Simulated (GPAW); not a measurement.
Runs of GPAW 26.7.0 on NiPt. The structure is tetragonal, space group P4/mmm (No. 123). The conventional cell has a = 2.710 Å, b = 2.710 Å, c = 3.578 Å, α = 90.00°, β = 90.00°, γ = 90.00°. Pt (site symmetry 4/mmm) has 8 Ni at 2.62 Å and 4 Pt at 2.71 Å as nearest neighbours. Around Ni (site symmetry 4/mmm) lie 8 Pt at 2.62 Å and 4 Ni at 2.71 Å. The cell comes from a database or a generator and needn't be the stable form of this composition.

```csv
task,cell,maxiter,convergence,lines,response ecut,response k mesh,mesh quality,gap on the mesh (eV),moment (μB)
single point,"P4/mmm, 13.14 Å³/atom",120,default,-,-,-,not flagged,none,1.03
magnons,"P4/mmm, 12.61 Å³/atom",150,-,2,150 eV,6 × 6 × 6,coarse,none,(a)
magnons,"P4/mmm, 12.88 Å³/atom",150,-,2,150 eV,6 × 6 × 6,coarse,none,0.94
magnons,"P4/mmm, 13.4 Å³/atom",150,-,2,150 eV,6 × 6 × 6,coarse,none,1.08
magnons,"P4/mmm, 13.14 Å³/atom",150,-,2,150 eV,6 × 6 × 6,coarse,none,1.03
```

Alike in all rows: level LDA; potentials or basis the program's PAW data sets (release 1.2.1) made for this functional, pw; spin collinear, ferromagnetic start; k mesh 8 × 8 × 6; cutoff (eV) 500; smearing fermi-dirac 0.05 eV.

Task: Estimate the missing entries.

Result: (a) 0.76.

Caveats: some runs use coarse meshes; the stock nickel data set gives pressures a few GPa off other programs; the number of bands moves the energies at small q by some ten meV (some runs); the exchange constants hang on this mesh and on the site radius (some runs); magnon energies are noisy on this mesh (some runs); the cutoff is short for stress and forces, so pressures can be off by a GPa or more (some runs).

A k mesh can miss the band edges, and the runs leave out spin-orbit coupling on Pt.

A gap of «none» marks a metal or a gap under the smearing width.

Timing: 5 timed runs behind this (inputs of 2 atoms) took 50 s to 4.2 min of wall time each (median 3.9 min), on one thread of Arm Neoverse V1. For example: LDA single point, 50 s. The hosts were shared with other jobs, which can slow a run.
